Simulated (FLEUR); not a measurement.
# CaSe (Fm-3m) in FLEUR: further runs

One crystal, CaSe, is run at these levels: LDA; tasks: equation of state.

All numbers are computed with FLEUR MaX-R8.1 (later development tree); they aren't measurements. Logs are shortened: lines on timing, memory, paths and dates and some standing lists are left out, and cuts for length are marked.

**1. The structure**

The structure is cubic, space group Fm-3m (No. 225). The conventional cell has a = 5.912 Å, b = 5.912 Å, c = 5.912 Å, α = 90.00°, β = 90.00°, γ = 90.00°. Around Se (site symmetry m-3m) lie 6 Ca at 2.96 Å. Ca (site symmetry m-3m) has 6 Se at 2.96 Å as nearest neighbours.

**2. Equation of state, LDA, 24.28 Å³/atom (volume scaled by 0.94)**

Input file inp.xml:

```xml
<?xml version="1.0" encoding="UTF-8" standalone="no"?>
<fleurInput fleurInputVersion="0.39">
   <comment>
      CaSe                                                                                                
   </comment>
   <calculationSetup>
      <cutoffs Kmax="4.1" Gmax="12.7" GmaxXC="12.7" numbands="0"/>
      <scfLoop itmax="60" minDistance="0.00001" maxIterBroyd="15" imix="Anderson" alpha="0.05" precondParam="0.0" spinf="2.0" sdNocoIR="T"/>
      <coreElectrons ctail="T" frcor="F" kcrel="0" coretail_lmax="0"/>
      <xcFunctional name="vwn" relativisticCorrections="F"/>
      <magnetism jspins="1"/>
      <soc l_soc="F" theta="0.0" phi="0.0" spav="F"/>
      <expertModes spex="0" secvar="F"/>
      <geometryOptimization l_f="F" forcealpha="1.0" forcemix="BFGS" epsdisp="0.00001" epsforce="0.00001"/>
      <ldaU l_linMix="F" mixParam="0.05" spinf="1.0"/>
   </calculationSetup>
   <cell>
      <bzIntegration valenceElectrons="26.0" mode="hist" fermiSmearingEnergy="0.00183747">
         <kPointListSelection listName="default-1"/>
         <!-- k-points included here -->
         <xi:include xmlns:xi="http://www.w3.org/2001/XInclude" href="kpts.xml"> </xi:include>
      </bzIntegration>
      <!-- symmetry operations included here -->
      <xi:include xmlns:xi="http://www.w3.org/2001/XInclude" href="sym.xml"> </xi:include>
      <bulkLattice scale="0.9795861087">
         <bravaisMatrix>
            <row-1>    0.0000000000000000     5.5860304243175998     5.5860304243175998</row-1>
            <row-2>    5.5860304243175998     0.0000000000000000     5.5860304243175998</row-2>
            <row-3>    5.5860304243175998     5.5860304243175998     0.0000000000000000</row-3>
         </bravaisMatrix>
      </bulkLattice>
   </cell>
   <atomSpecies>
      <species name="Selenium (Se)" element="Se" atomicNumber="34">
         <mtSphere radius="2.51" gridPoints="857" logIncrement="0.015"/>
         <atomicCutoffs lmax="10" lnonsphr="10"/>
         <electronConfig flipSpins="F">
            <coreConfig>(1s1/2) (2s1/2) (2p1/2) (2p3/2) (3s1/2) (3p1/2) (3p3/2)</coreConfig>
            <valenceConfig>(3d3/2) (3d5/2) (4s1/2) (4p1/2) (4p3/2)</valenceConfig>
            <stateOccupation state="(4p1/2)" spinUp="0.666667" spinDown="0.666667"/>
            <stateOccupation state="(4p3/2)" spinUp="1.333333" spinDown="1.333333"/>
         </electronConfig>
         <energyParameters s="4" p="4" d="4" f="4"/>
         <lo type="SCLO" l="2" n="3" eDeriv="0"/>
         <lo type="SCLO" l="0" n="4" eDeriv="2"/>
         <lo type="SCLO" l="1" n="4" eDeriv="2"/>
         <lo type="SCLO" l="3" n="4" eDeriv="2"/>
      </species>
      <species name="Calcium (Ca)" element="Ca" atomicNumber="20">
         <mtSphere radius="2.51" gridPoints="857" logIncrement="0.014"/>
         <atomicCutoffs lmax="10" lnonsphr="10"/>
         <electronConfig flipSpins="F">
            <coreConfig>(1s1/2) (2s1/2) (2p1/2) (2p3/2)</coreConfig>
            <valenceConfig>(3s1/2) (3p1/2) (3p3/2) (4s1/2)</valenceConfig>
         </electronConfig>
         <energyParameters s="4" p="3" d="3" f="4"/>
         <lo type="SCLO" l="0" n="3" eDeriv="0"/>
         <lo type="HELO" l="1" n="4" eDeriv="0"/>
         <lo type="HELO" l="1" n="4" eDeriv="1"/>
         <lo type="SCLO" l="2" n="3" eDeriv="2"/>
         <lo type="SCLO" l="3" n="4" eDeriv="2"/>
      </species>
   </atomSpecies>
   <atomGroups>
      <atomGroup species="Selenium (Se)">
         <relPos label="                   1">1.000/2.000 1.000/2.000 1.000/2.000</relPos>
         <force calculate="T" relaxXYZ="TTT"/>
      </atomGroup>
      <atomGroup species="Calcium (Ca)">
         <relPos label="                   2">.0000000000 .0000000000 .0000000000</relPos>
         <force calculate="T" relaxXYZ="TTT"/>
      </atomGroup>
   </atomGroups>
   <output dos="F" band="F" slice="F">
      <checks vchk="F" cdinf="F"/>
      <bandDOS minEnergy="-.5*Htr" maxEnergy="0.5*Htr" sigma="0.015" storeEVData="T"/>
      <vacuumDOS vacdos="F" integ="F" star="F" nstars="0" locx1="0.0" locy1="0.0" locx2="0.0" locy2="0.0" nstm="0" tworkf="0.0"/>
      <unfoldingBand unfoldBand="F" supercellX="1" supercellY="1" supercellZ="1"/>
      <plotting iplot="0" polar="F">
         <plot TwoD="T" vec1="  1.0  0.0  0.0" vec2="  0.0  1.0  0.0" vec3="  0.0  0.0  1.0" zero="  0.0  0.0  0.0" file="plot"/>
      </plotting>
      <chargeDensitySlicing numkpt="0" minEigenval="0.0" maxEigenval="0.0" nnne="0" pallst="F"/>
      <specialOutput eonly="F"/>
      <moessbauerParams electricFieldGradient="T" isomerShift="T" coreHyperfine="T" valenceHyperfine="T"/>
      <magneticCircularDichroism mcd="F" energyLo="-10.0" energyUp="0.0"/>
   </output>
  <!-- We include the file relax.xml here to enable relaxations (see documentation) -->
  <xi:include xmlns:xi="http://www.w3.org/2001/XInclude" href="relax.xml"> <xi:fallback/> </xi:include>
</fleurInput>
```

Potentials or basis: all-electron, FLAPW.

The run is started by

```bash
$ inpgen -f crystal.txt -profile fastHighL
$ # inp.xml edited to the form shown
$ fleur_MPI
```

Standard output:

```text
Welcome to FLEUR        (www.flapw.de)
      MaX-Release 8.1          (www.max-centre.eu)

 ========== k-point set info ==========
 Selected k-point list: default-1
 k-point list type: mesh
 8 x 8 x 8
 Number of k points: 29

 ------------Calculation Setup---------------------------
 Number of MPI-tasks      :            1
 Number of PE/node        :            1
 Number of OMP-threads    :            1
 Most efficient MPI parallelization for:
           1          29
 Additional eigenvalue parallelization possible
 Number of basis functions:          462
 Approximate size of matrices (H+S) per k-point:         0.003 GB
 --------------------------------------------------------
 Iteration:     1   Distance:       4.48592205 me/bohr^3
 Iteration:     2   Distance:       4.14964855 me/bohr^3
 Iteration:     3   Distance:       2.08456338 me/bohr^3
 Iteration:     4   Distance:       0.76386632 me/bohr^3
 Iteration:     5   Distance:       0.69250151 me/bohr^3
 Iteration:     6   Distance:       0.09044063 me/bohr^3
 Iteration:     7   Distance:       0.17463579 me/bohr^3
 Iteration:     8   Distance:       0.09167209 me/bohr^3
 Iteration:     9   Distance:       0.00412442 me/bohr^3
 Iteration:    10   Distance:       0.00276551 me/bohr^3
 Iteration:    11   Distance:       0.00075144 me/bohr^3
 Iteration:    12   Distance:       0.00021603 me/bohr^3
 Iteration:    13   Distance:       0.00003580 me/bohr^3
 Iteration:    14   Distance:       0.00000171 me/bohr^3

 ********************************************************************
 Run finished successfully
 Stop message:
   all done
 ********************************************************************
```

out.xml (last iteration):

```text
<iteration numberForCurrentRun="   14" overallNumber="   14">
         <energyParameters units="Htr">
            <atomicEP atomType="1" spin="1" branch="4s" branchLowest="-7.36" branchHighest="0.13" value="-0.2460343978"/>
            <atomicEP atomType="1" spin="1" branch="4p" branchLowest="-5.16" branchHighest="0.75" value="0.1065778807"/>
            <atomicEP atomType="1" spin="1" branch="4d" branchLowest="-1.51" branchHighest="1.83" value="0.3904444438"/>
            <atomicEP atomType="1" spin="1" branch="4f" branchLowest="-9.99" branchHighest="2.73" value="0.5596499808"/>
            <loAtomicEP atomType="1" spin="1" branch="3d" branchLowest="-9.99" branchHighest="-1.51" value="-1.5065625048"/>
            <loAtomicEP atomType="1" spin="1" branch="4s" branchLowest="-7.36" branchHighest="0.13" value="-0.2460343978"/>
            <loAtomicEP atomType="1" spin="1" branch="4p" branchLowest="-5.16" branchHighest="0.75" value="0.1032073733"/>
            <loAtomicEP atomType="1" spin="1" branch="4f" branchLowest="-9.99" branchHighest="2.73" value="0.5596529978"/>
            <atomicEP atomType="2" spin="1" branch="4s" branchLowest="-1.21" branchHighest="2.25" value="0.1968795144"/>
            <atomicEP atomType="2" spin="1" branch="3p" branchLowest="-11.82" branchHighest="-0.47" value="-0.5650233838"/>
            <atomicEP atomType="2" spin="1" branch="3d" branchLowest="-9.99" branchHighest="0.66" value="0.3187607239"/>
            <atomicEP atomType="2" spin="1" branch="4f" branchLowest="-9.99" branchHighest="2.77" value="0.5623740243"/>
            <loAtomicEP atomType="2" spin="1" branch="3s" branchLowest="-14.71" branchHighest="-1.21" value="-1.2567868476"/>
            <heloAtomicEP atomType="2" spin="1" branch="4p" branchLowest="1.71" branchHighest="1.71" value="1.7146174127"/>
            <heloAtomicEP atomType="2" spin="1" branch="4p" branchLowest="1.71" branchHighest="1.71" value="1.7146174127"/>
            <loAtomicEP atomType="2" spin="1" branch="3d" branchLowest="-9.99" branchHighest="0.66" value="0.3186337490"/>
            <loAtomicEP atomType="2" spin="1" branch="4f" branchLowest="-9.99" branchHighest="2.77" value="0.5623763566"/>
         </energyParameters>
         <eigenvalues>
            <eigenvaluesAt spin="1" ikpt="1" k_x="0.00000000" k_y="0.00000000" k_z="0.00000000">
                      -1.5087746790       -1.5087746790       -1.5085234826       -1.5085234826       -1.5085234826
                      -1.2570168559       -0.5677320228       -0.5677320228       -0.5677320228       -0.2613281244
                       0.1832003892        0.1832003892        0.1832003892        0.3098099650        0.3126742507
                       0.3126742507        0.3126742507        0.3373781760        0.3373781760        0.5379007280
                       0.6536172637
            </eigenvaluesAt>
            <eigenvaluesAt spin="1" ikpt="2" k_x="0.00000000" k_y="0.00000000" k_z="0.12500000">
                      -1.5087777566       -1.5087777566       -1.5085250809       -1.5085250809       -1.5085244236
                      -1.2569613395       -0.5686444512       -0.5677844001       -0.5677844001       -0.2572914811
                       0.1521645306        0.1728103657        0.1728103657        0.3116953350        0.3212188369
                       0.3212188369        0.3458851928        0.3543003673        0.3543003673        0.5483507655
                       0.6292816607
            </eigenvaluesAt>
            <eigenvaluesAt spin="1" ikpt="3" k_x="0.00000000" k_y="0.00000000" k_z="0.25000000">
                      -1.5087783165       -1.5087783165       -1.5085251833       -1.5085229959       -1.5085229959
                      -1.2568271274       -0.5708009377       -0.5679094038       -0.5679094038       -0.2470284324
                       0.1027629308        0.1534597761        0.1534597761        0.3157416723        0.3419211574
                       0.3419211574        0.3949518908        0.3949518908        0.4010612866        0.5371977925
                       0.5796537179
            </eigenvaluesAt>
[... 15 lines left out ...]
            </mtCharges>
            <spinDependentCharge spin="1" total="26.0000000" interstitial="2.7117076" mtSpheres="23.2882924"/>
            <totalCharge value="26.0000000000"/>
         </valenceDensity>
         <coreStates atomType="     1" atomicNumber=" 34" spin="1" kinEnergy="   2275.2062651356" eigValSum="  -1387.6916647905" lostElectrons=" 0.000030">
            <state n="1" l="0" j="0.5" energy="-458.1563025306" weight="1.0000000000"/>
            <state n="2" l="0" j="0.5" energy="-58.4893481818" weight="1.0000000000"/>
            <state n="2" l="1" j="0.5" energy="-52.4764343667" weight="1.0000000000"/>
            <state n="2" l="1" j="1.5" energy="-50.9448809679" weight="2.0000000000"/>
            <state n="3" l="0" j="0.5" energy="-7.3588560033" weight="1.0000000000"/>
            <state n="3" l="1" j="0.5" energy="-5.3024665741" weight="1.0000000000"/>
            <state n="3" l="1" j="1.5" energy="-5.0863314015" weight="2.0000000000"/>
         </coreStates>
         <coreStates atomType="     2" atomicNumber=" 20" spin="1" kinEnergy="    638.4322308998" eigValSum="   -388.7983520570" lostElectrons=" 0.000000">
            <state n="1" l="0" j="0.5" energy="-144.2323538672" weight="1.0000000000"/>
            <state n="2" l="0" j="0.5" energy="-14.7059027388" weight="1.0000000000"/>
            <state n="2" l="1" j="0.5" energy="-11.9104094250" weight="1.0000000000"/>
            <state n="2" l="1" j="1.5" energy="-11.7752549987" weight="2.0000000000"/>
         </coreStates>
         <allElectronCharges>
            <spinDependentCharge spin="1" total="54.0000000" interstitial="2.7117374" mtSpheres="51.2882626"/>
            <totalCharge value="53.9999999961"/>
         </allElectronCharges>
         <moessbauerParams unitsHFF="kG" unitsIS="e/bohr^3" unitsEFG="Htr/bohr^2">
            <coreIsomerShift atomType="1" isTotal="39786.00096">
               <shell n="1" l="0" isomerShift="35524.50173"/>
               <shell n="2" l="0" isomerShift="3641.43764"/>
               <shell n="2" l="1" isomerShift="36.72315"/>
               <shell n="3" l="0" isomerShift="577.45556"/>
               <shell n="3" l="1" isomerShift="5.88288"/>
            </coreIsomerShift>
            <coreIsomerShift atomType="2" isTotal="6074.57726">
               <shell n="1" l="0" isomerShift="5599.68224"/>
               <shell n="2" l="0" isomerShift="473.48477"/>
               <shell n="2" l="1" isomerShift="1.41025"/>
            </coreIsomerShift>
            <isomerShift atomType="1" nucleusRadius="0.0001013" averageDensity="39840.85190"/>
            <isomerShift atomType="2" nucleusRadius="0.0000808" averageDensity="6137.50417"/>
            <electricFieldGradient atomType="1" VXX="0.00000" VYY="0.00000" VZZ="0.00000" asymParam="0.00000">
            </electricFieldGradient>
            <electricFieldGradient atomType="2" VXX="0.00000" VYY="0.00000" VZZ="0.00000" asymParam="0.00000">
            </electricFieldGradient>
         </moessbauerParams>
         <totalEnergy                                    value="    -3106.0402943875" units="Htr">
            <sumOfEigenvalues                            value="    -1797.2740315647">
               <coreElectrons value="-1776.4900168475"/>
               <valenceElectrons value="-20.7840147172"/>
            </sumOfEigenvalues>
            <densityCoulombPotentialIntegral value="-4807.1584918212"/>
            <densityEffectivePotentialIntegral value="-4965.3609925107"/>
            <chargeDenXCDenIntegral value="-119.4774560641"/>
            <FockExchangeEnergyValence value="0.0000000000"/>
            <FockExchangeEnergyCore value="0.0000000000"/>
            <atomTypeDependentContributions atomType="1">
               <electronNucleiInteractionDifferentMTs value="2927.9686938796"/>
               <MadelungTerm value="-11.3554463089"/>
            </atomTypeDependentContributions>
            <atomTypeDependentContributions atomType="2">
               <electronNucleiInteractionDifferentMTs value="803.4813876041"/>
               <MadelungTerm value="-8.2650255662"/>
            </atomTypeDependentContributions>
            <tkbTimesEntropy value="0.0000000000"/>
            <freeEnergy value="-3106.0402943875"/>
            <extrapolationTo0K value="-3106.0402943875"/>
         </totalEnergy>
         <densityConvergence units="me/bohr^3">
            <chargeDensity spin="1" distance="0.0000017069"/>
         </densityConvergence>
      </iteration>
```

Run time: 38 s. Hardware: 1 thread of Intel Xeon Platinum 8259CL at 2.50GHz (Skylake/Cascade Lake), shared host; peak memory 0.06 GiB.

What came out:

* Free energy: -84519.6621 eV
* Band gap on the k mesh: 1.71 eV, indirect (least direct gap 2.72 eV)
* Valence electrons inside the program's atomic spheres: Se 14.94; Ca 8.35 (radii Se 2.51, Ca 2.51 bohr)

**3. Equation of state, LDA, 24.80 Å³/atom (volume scaled by 0.96)**

inp.xml: that of step 2 with these lines changed.

```diff
@@ -24,3 +24,3 @@
       <xi:include xmlns:xi="http://www.w3.org/2001/XInclude" href="sym.xml"> </xi:include>
-      <bulkLattice scale="0.9795861087">
+      <bulkLattice scale="0.9864848297">
          <bravaisMatrix>
```

Potentials or basis: all-electron, FLAPW.

The run is started by

```bash
$ inpgen -f crystal.txt -profile fastHighL
$ # inp.xml edited to the form shown
$ fleur_MPI
```

It took 42 s on 1 thread of Intel Xeon Platinum 8259CL at 2.50GHz (Skylake/Cascade Lake), shared host; peak memory 0.06 GiB.

It converged, with:

| Property | Result |
| --- | --- |
| Free energy | -84519.6581 eV |
| Band gap on the k mesh | 1.77 eV, indirect (least direct gap 2.75 eV) |
| Valence electrons inside the program's atomic spheres | Se 14.93; Ca 8.33 (radii Se 2.51, Ca 2.51 bohr) |

**4. Equation of state, LDA, 25.83 Å³/atom**

inp.xml: that of step 3 with these lines changed.

```diff
@@ -24,3 +24,3 @@
       <xi:include xmlns:xi="http://www.w3.org/2001/XInclude" href="sym.xml"> </xi:include>
-      <bulkLattice scale="0.9864848297">
+      <bulkLattice scale="1.0000000000">
          <bravaisMatrix>
```

The run is started by

```bash
$ inpgen -f crystal.txt -profile fastHighL
$ # inp.xml edited to the form shown
$ fleur_MPI
```

Wall time 41 s (1 thread of Intel Xeon Platinum 8259CL at 2.50GHz (Skylake/Cascade Lake), shared host); peak memory 0.06 GiB.

The run converged. Its results:

```
Free energy                                           : -84519.6296 eV
Band gap on the k mesh                                : 1.88 eV, indirect (least direct gap 2.82 eV)
Valence electrons inside the program's atomic spheres : Se 14.90; Ca 8.30 (radii Se 2.51, Ca 2.51 bohr)
```

**5. Equation of state, LDA, 26.86 Å³/atom (volume scaled by 1.04)**

inp.xml: that of step 4 with these lines changed.

```diff
@@ -24,3 +24,3 @@
       <xi:include xmlns:xi="http://www.w3.org/2001/XInclude" href="sym.xml"> </xi:include>
-      <bulkLattice scale="1.0000000000">
+      <bulkLattice scale="1.0131594038">
          <bravaisMatrix>
```

The run is started by

```bash
$ inpgen -f crystal.txt -profile fastHighL
$ # inp.xml edited to the form shown
$ fleur_MPI
```

It took 46 s on 1 thread of Intel Xeon Platinum 8259CL at 2.50GHz (Skylake/Cascade Lake), shared host; peak memory 0.07 GiB.

It converged, with:

```yaml
Free_energy: -84519.5784 eV
Band_gap_on_the_k_mesh: 1.96 eV, indirect (least direct gap 2.87 eV)
Valence_electrons_inside_the_program's_atomic_spheres: Se 14.88; Ca 8.27 (radii Se 2.51, Ca 2.51 bohr)
```

**6. Equation of state, LDA, 27.38 Å³/atom (volume scaled by 1.06)**

inp.xml: that of step 5 with these lines changed.

```diff
@@ -24,3 +24,3 @@
       <xi:include xmlns:xi="http://www.w3.org/2001/XInclude" href="sym.xml"> </xi:include>
-      <bulkLattice scale="1.0131594038">
+      <bulkLattice scale="1.0196128224">
          <bravaisMatrix>
```

Potentials or basis: all-electron, FLAPW.

The run is started by

```bash
$ inpgen -f crystal.txt -profile fastHighL
$ # inp.xml edited to the form shown
$ fleur_MPI
```

Wall time 49 s (1 thread of Intel Xeon Platinum 8259CL at 2.50GHz (Skylake/Cascade Lake), shared host); peak memory 0.06 GiB.

The run converged. Its results:

```
Free energy                                           : -84519.5456 eV
Band gap on the k mesh                                : 2.00 eV, indirect (least direct gap 2.80 eV)
Valence electrons inside the program's atomic spheres : Se 14.86; Ca 8.25 (radii Se 2.51, Ca 2.51 bohr)
```

**7. Equation of state, LDA**

Potentials or basis: all-electron, FLAPW.

This step only gathers the single runs of the series.

Results:

- Equilibrium volume: 24.26 Å³/atom (rough: see the caveat)
- Bulk modulus: 58 GPa (rough)

Energy against volume, from the lowest point:
| volume (Å³/atom) | energy (meV/atom) |
| --- | --- |
| 24.280 | 0.00 |
| 24.796 | 2.01 |
| 25.829 | 16.28 |
| 26.863 | 41.89 |
| 27.379 | 58.25 |

Caveat: the minimum lies near or beyond the end of the volumes run.
